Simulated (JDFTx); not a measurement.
SnS2 (Berndtite-2T) under changes of volume

One of the cells (22.432 Å³/atom); the others are scaled copies at fixed shape and fractional positions:

```
CELL_PARAMETERS angstrom
3.63900 0.00000 0.00000
-1.81950 3.15147 0.00000
0.00000 0.00000 5.86800
ATOMIC_POSITIONS crystal
Sn 0.00000 0.00000 0.00000
S 0.66667 0.33333 0.75000
S 0.33333 0.66667 0.25000
```

- Program: JDFTx 1.7.0 (patched build)
- Functional: PBE
- Potentials or basis: PseudoDojo-SR-PBE-0.5-standard with smoothed tails
- Cutoff: 980 eV
- Density cutoff: 7837 eV
- k mesh: 8 × 8 × 5
- Occupations: fermi-dirac, width 0.05 eV
- Spin: no spin polarisation

```tsv
volume (Å³/atom)	energy over the lowest point (meV/atom)	pressure (GPa)	gap on the mesh (eV)	largest force (eV/Å)
21.086	81.98	11.1	1.58	0.977
21.535	54.22	8.7	1.53	0.727
21.983	32.92	6.5	1.49	0.498
22.432	17.42	4.6	1.44	0.287
22.880	?	?	?	?
23.329	1.48	1.2	1.36	0.086
23.778	0.00	-0.2	1.32	0.250
```

**Question.** What does the run at 22.880 Å³/atom give?

**Answer.** Energy over the lowest point 7.12 meV/atom; pressure 2.8 GPa; gap on the mesh 1.40 eV; largest force 0.093 eV/Å.

Worked out: A Birch-Murnaghan fit of order 3 (a polynomial in V^(-2/3)) to the other rows has its minimum at 23.72 Å³/atom with B0 = V·E''(V) = 72 GPa and B' = 4.7 at fixed shape and positions, which overstates the stiffness. It gives 7.13 meV/atom at 22.880 Å³/atom, against the run's 7.12, and -dE/dV = 2.8 GPa, against 2.8. A straight line through the other rows of the gap, of slope -2.16 eV per unit of ln V, gives 1.40 eV, against the run's 1.40.

Energies are extrapolated to zero smearing.

Caveats: spin-orbit coupling is left out, which moves the levels of the heavy elements; an odd mesh through Γ misses points on the zone boundary, where band edges often lie; this functional lacks dispersion, which binds the layers, so the pressure and a relaxed spacing across them are unreliable.

Timing: 7 timed runs behind this (PBE equation of state; inputs of 3 atoms) took 3.4 to 4.4 min of wall time each (median 3.5 min), on one thread of Arm Neoverse V1. Launch command: `jdftx -c 1 -i SnS2.in -o SnS2.out`. The hosts were shared with other jobs, which can slow a run.
